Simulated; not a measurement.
# Relaxing TiSiIr

All numbers below come from an electronic-structure code, DFT PBE, scalar-relativistic, plane waves, PAW.

The start is a database structure of TiSiIr, space group Pnma (No. 62).

Input of the last, converged step (default PAW datasets):

```yaml
crystal:
  lattice:
    - [6.26124255, 0.0, 0.0]
    - [0.0, 3.85645518, 0.0]
    - [0.0, 0.0, 7.20684568]
  atoms:
    - { symbol: Ti, position: [0.02309211, 0.25, 0.18003344] }
    - { symbol: Ti, position: [0.52309211, 0.25, 0.31996656] }
    - { symbol: Ti, position: [0.97690789, 0.75, 0.81996656] }
    - { symbol: Ti, position: [0.47690789, 0.75, 0.68003344] }
    - { symbol: Si, position: [0.77260632, 0.25, 0.62344623] }
    - { symbol: Si, position: [0.27260632, 0.25, 0.87655377] }
    - { symbol: Si, position: [0.22739368, 0.75, 0.37655377] }
    - { symbol: Si, position: [0.72739368, 0.75, 0.12344623] }
    - { symbol: Ir, position: [0.15637098, 0.25, 0.56223184] }
    - { symbol: Ir, position: [0.65637098, 0.25, 0.93776816] }
    - { symbol: Ir, position: [0.84362902, 0.75, 0.43776816] }
    - { symbol: Ir, position: [0.34362902, 0.75, 0.06223184] }
basis:
  ecutwfc: 420
kpoints:
  mp_grid: { grid: [6, 10, 6] }
hamiltonian:
  xc: pbe
scf:
  occupations: { method: gaussian, width: 0.1 }
output:
  forces: true
  stress: true
  eigenvalues: true
relax:
  adjacent_minimum: "off"
  f_tol: 0.01
  max_steps: 80
  cell: { stress_tol: 0.05 }
```

Launched as:

```bash
dft run input.yaml --threads 1 --pin off --max-ram 2560MiB --backend cpu --events-out ev --progress --plain --runs-dir out
```

Time: 13 min on 1 thread of Arm Neoverse V1, with other jobs on the host, peak memory 1.1 GiB.

The program printed at the end:

```
SCF converged after 8 iterations
Free energy (F): -60295.142558 eV
Harris-Foulkes:  -60295.142558 eV  (|F-HF|=1.46e-11)
Internal energy: -60295.092667 eV  (E = F + TS)
E sigma→0 (E₀):  -60295.117612 eV
Entropy (-TS):   -0.049891 eV (-4.158 meV/atom)
Fermi energy:    16.877002 eV
--- Per-component energies (eV) ---
  E_band       = -1222.033083
  E_kinetic    = 3758.191586
  E_local      = -9655.211598  (includes V_loc(G=0)·N_el)
  E_nonlocal   = 419.157496
  E_hartree    = 3882.701103
  E_xc         = -1694.412592
  E_vxc        = -1891.236097  (∫ρ·V_xc dr)
  E_paw        = -43133.625108  (= ΣΔE_a)
  E_vpaw       = -1618.337418  (= ΣTr[D̂ρ^β])
  E_aug_tail   = 0.000742  (compensation charges beyond the density's cutoff)
  E_ewald      = -13871.894296
  E_smearing   = -0.049891  (= −TS)
  E_closure    =  0.000000  (closes the sum)
  Σ components = -60295.142558   (vs F -60295.142558, Δ=0.00e0)
--- Forces (eV/Å), atoms counted from 1 ---
  atom   1  Ti    -0.00009640     0.00000000     0.00012602
  atom   2  Ti    -0.00009640     0.00000000    -0.00012602
  atom   3  Ti     0.00009640     0.00000000    -0.00012602
  atom   4  Ti     0.00009640     0.00000000     0.00012602
  atom   5  Si    -0.00008435     0.00000000    -0.00001173
  atom   6  Si    -0.00008435     0.00000000     0.00001173
  atom   7  Si     0.00008435     0.00000000     0.00001173
  atom   8  Si     0.00008435     0.00000000    -0.00001173
  atom   9  Ir    -0.00010782     0.00000000    -0.00002723
  atom  10  Ir    -0.00010782     0.00000000     0.00002723
  atom  11  Ir     0.00010782     0.00000000     0.00002723
  atom  12  Ir     0.00010782     0.00000000    -0.00002723
  max |Σ_I F_I| component: 1.73e-18 eV/Å
--- Stress (GPa, compression-positive) ---
       -0.002093       0.000000       0.000000
        0.000000      -0.002152       0.000000
        0.000000       0.000000      -0.001381
  P = ⅓ Tr σ = -0.0019 GPa (-0.019 kbar)
--- Relaxed structure (6 steps of the walk, 5 accepted, 1 SCFs on fresh bases) ---
  F+E_penalty+E_count = -60295.14255777 eV   max|allowed force component| = 1.260e-4 eV/Å   (the final SCF, on the basis selected at the relaxed cell)
  cell:  # Å, volume = 176.1422 Å³
    - [6.274478, 0.000000, 0.000000]
    - [0.000000, 3.875259, 0.000000]
    - [0.000000, 0.000000, 7.244111]
  atoms:
    - { symbol: Ti, position: [0.023093, 0.25, 0.179758] }
    - { symbol: Ti, position: [0.523093, 0.25, 0.320242] }
    - { symbol: Ti, position: [0.976907, 0.750000, 0.820242] }
    - { symbol: Ti, position: [0.476907, 0.750000, 0.679758] }
    - { symbol: Si, position: [0.771734, 0.25, 0.624106] }
    - { symbol: Si, position: [0.271734, 0.25, 0.875894] }
    - { symbol: Si, position: [0.228266, 0.750000, 0.375894] }
    - { symbol: Si, position: [0.728266, 0.750000, 0.124106] }
    - { symbol: Ir, position: [0.156496, 0.25, 0.561185] }
    - { symbol: Ir, position: [0.656496, 0.25, 0.938815] }
    - { symbol: Ir, position: [0.843504, 0.750000, 0.438815] }
    - { symbol: Ir, position: [0.343504, 0.750000, 0.061185] }
```

Absolute energies hang on the potentials; compare differences alone.

The result has space group Pnma (No. 62). Ti has 5 Si at 2.70–2.73 Å and 6 Ir at 2.89–2.92 Å (next Ti at 3.26 Å); Si is coordinated by 4 Ir at 2.39–2.46 Å and 5 Ti at 2.70–2.73 Å; Ir has 4 Si at 2.39–2.46 Å, 6 Ti at 2.89–2.92 Å and 2 Ir at 2.90 Å.

Against the elements it lies at -1.00 eV/atom. Energies over the elements count from the elements' standard structures at the same level, with no empirical corrections.

The k mesh leaves about 4 meV/atom of noise in metals. Spin–orbit coupling is left out.

Symmetry constrained the relaxation, so the result can be a saddle point.